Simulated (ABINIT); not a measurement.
Input of an ABINIT 10.8.3 (patched build) run:

run.abi

```
# Datasets
ndtset 4

# Pseudopotentials
pp_dirpath "./"
pseudos "Mn.LDA_PW-JTH.xml, Ga.LDA_PW-JTH.xml, C.LDA_PW-JTH.xml"

# Structure
acell 3.896 3.896 3.896 Angstrom
rprim
     1.0000000000     0.0000000000     0.0000000000
     0.0000000000     1.0000000000     0.0000000000
     0.0000000000     0.0000000000     1.0000000000
ntypat 3
znucl 25 31 6
natom 5
typat 1 1 1 2 3
xred
            1/2            1/2            0.0
            1/2            0.0            1/2
            0.0            1/2            1/2
            0.0            0.0            0.0
            1/2            1/2            1/2

# Plane-wave basis
ecut 598.650497 eV
pawecutdg 44.0

# k points
kptopt 2
ngkpt 4 4 4
nshiftk 1
shiftk 0.0 0.0 0.0

# Exchange and correlation
ixc 7

# Bands and occupations
nband 41
occopt 3
tsmear 0.05 eV

# Spin
nsppol 2
spinat
     0.0000000000     0.0000000000     4.0000000000
     0.0000000000     0.0000000000     4.0000000000
     0.0000000000     0.0000000000     4.0000000000
     0.0000000000     0.0000000000     0.0000000000
     0.0000000000     0.0000000000     0.0000000000
nsym 1

# DFT+U
usepawu 1
lpawu 2 -1 -1
upawu 2.0 0.0 0.0 eV
jpawu 0.0 0.0 0.0 eV
dmatpuopt 3

# SCF cycle
nstep 120
tolvrs 1.0e-9

# Output
prteig 0
prtebands 0
prtden 0
prtwf 0

# Linear response
irdwfk 1
macro_uj 1
pawujat 1
pawujv1 -0.15 eV
pawujv2 -0.05 eV
pawujv3 0.05 eV
pawujv4 0.15 eV
```

The input gs.abi:

```
# Pseudopotentials
pp_dirpath "./"
pseudos "Mn.LDA_PW-JTH.xml, Ga.LDA_PW-JTH.xml, C.LDA_PW-JTH.xml"

# Structure
acell 3.896 3.896 3.896 Angstrom
rprim
     1.0000000000     0.0000000000     0.0000000000
     0.0000000000     1.0000000000     0.0000000000
     0.0000000000     0.0000000000     1.0000000000
ntypat 3
znucl 25 31 6
natom 5
typat 1 1 1 2 3
xred
            1/2            1/2            0.0
            1/2            0.0            1/2
            0.0            1/2            1/2
            0.0            0.0            0.0
            1/2            1/2            1/2

# Plane-wave basis
ecut 598.650497 eV
pawecutdg 44.0

# k points
kptopt 2
ngkpt 4 4 4
nshiftk 1
shiftk 0.0 0.0 0.0

# Exchange and correlation
ixc 7

# Bands and occupations
nband 41
occopt 3
tsmear 0.05 eV

# Spin
nsppol 2
spinat
     0.0000000000     0.0000000000     4.0000000000
     0.0000000000     0.0000000000     4.0000000000
     0.0000000000     0.0000000000     4.0000000000
     0.0000000000     0.0000000000     0.0000000000
     0.0000000000     0.0000000000     0.0000000000
nsym 1

# DFT+U
usepawu 1
lpawu 2 -1 -1
upawu 2.0 0.0 0.0 eV
jpawu 0.0 0.0 0.0 eV
dmatpuopt 3

# SCF cycle
nstep 120
tolvrs 1.0e-9

# Output
prteig 0
prtebands 0
prtden 0
```

Potentials or basis: JTH PAW LDA v2.0.

Launch:

```bash
$ abinit gs.abi > log 2>&1
$ ln -s gso_WFK runi_DS1_WFK
$ ln -s gso_WFK runi_DS2_WFK
$ ln -s gso_WFK runi_DS3_WFK
$ ln -s gso_WFK runi_DS4_WFK
$ abinit run.abi > log 2>&1
$ lruj runo_DS1_LRUJ.nc runo_DS2_LRUJ.nc runo_DS3_LRUJ.nc runo_DS4_LRUJ.nc > lruj.log 2>&1
```

Q: Estimate the Hubbard U from linear response.

A: 7.11 eV.

Q: Predict the band gap on the k mesh.

A: None (metal or under the smearing width).

Q: Estimate the net moment.

A: 8.77 μB per cell.

Eigenvalues of the final occupation matrices:
| site | spin | trace | eigenvalues |
| --- | --- | --- | --- |
| atom 1 | 1 | 3.89 | 0.67 0.79 0.79 0.80 0.85 |
| atom 1 | 2 | 0.91 | 0.13 0.13 0.21 0.21 0.23 |
| atom 2 | 1 | 3.89 | 0.67 0.79 0.79 0.80 0.85 |
| atom 2 | 2 | 0.91 | 0.13 0.13 0.21 0.21 0.23 |
| atom 3 | 1 | 3.89 | 0.67 0.79 0.79 0.80 0.85 |
| atom 3 | 2 | 0.91 | 0.13 0.13 0.21 0.21 0.23 |

Caveat: the k mesh is coarse (spacing up to 0.40 Å⁻¹), so the values aren't converged; the shifted atom has its images in every cell, so this scalar value isn't converged in cell size and belongs to these projectors alone; the U is typed as a test and isn't derived for this compound. The state reached can hang on the start; a lower one may exist.

Timing: the ABINIT run behind this (5 atoms in its input) needed 32 min on one thread of Intel Xeon Platinum 8259CL (Skylake/Cascade Lake). The host was shared, so the time is rough.
